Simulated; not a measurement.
Level of theory: DFT, HSE06, scalar-relativistic, collinear spin; plane waves to 420 eV with PAW datasets, Γ-centred 6×6×8 mesh, 0.05 eV Gaussian smearing; PAW files: the program's generated set soft_2.

The calculation on XCo3B2, where X is one element, gave:

* Space group: P6/mmm (No. 191)
* Conventional cell: a = 4.998 Å, b = 4.998 Å, c = 3.014 Å, α = 90.00°, β = 90.00°, γ = 120.00°
* Volume: 10.87 Å³/atom
* Band gap: zero (metallic)
* Density of states at the Fermi level: about 0.2 states/(eV·atom)
* Magnetic state: ferrimagnetic (the only order tried)
* Site spin moments: X 7.16; Co -0.68; B 0.06 μB
* Spin moment of the cell: 5.67 μB
* f electrons (orthogonalised atomic orbitals): X 7.05

A non-hydrostatic stress of up to 5.0 GPa remains in this cell.

Sites: X on 1a, Co on 3g, B on 2c.

Question: Which element is X?
A. Eu
B. Dy
C. Sm
D. Gd

Answer: D. X is Gd, so the compound is GdCo3B2.

The chain of runs began from a cell as deposited in COD, expanded in volume.

Open d and f shells can converge to several self-consistent states; this is the one that the run reached. Under the hybrid only the volume was relaxed: the cell's shape and the atoms' positions come from a cheaper relaxation on a coarse mesh. These numbers lack spin–orbit coupling. Pressures of hybrids are less tightly converged. For a metal under a hybrid functional this mesh is coarse. Site moments are of spin, integrated over atomic spheres. The antiparallel order was set by the start and isn't a prediction. The relaxed cell is 4 % smaller in volume than the cell of this structure in the Crystallography Open Database (11.29 Å³/atom, 1994).

The HSE06 single point behind this (6 atoms in its input) needed 3.4 min (wall time) on 4 threads of AMD EPYC 7R43 (Zen 3), with a peak memory of 4.7 GiB. Command: `dft run input.yaml --threads 4 --pin off --max-ram 8192MiB --backend cpu --events-out ev --progress --plain --runs-dir out`. The host was shared, and the program was a development build.
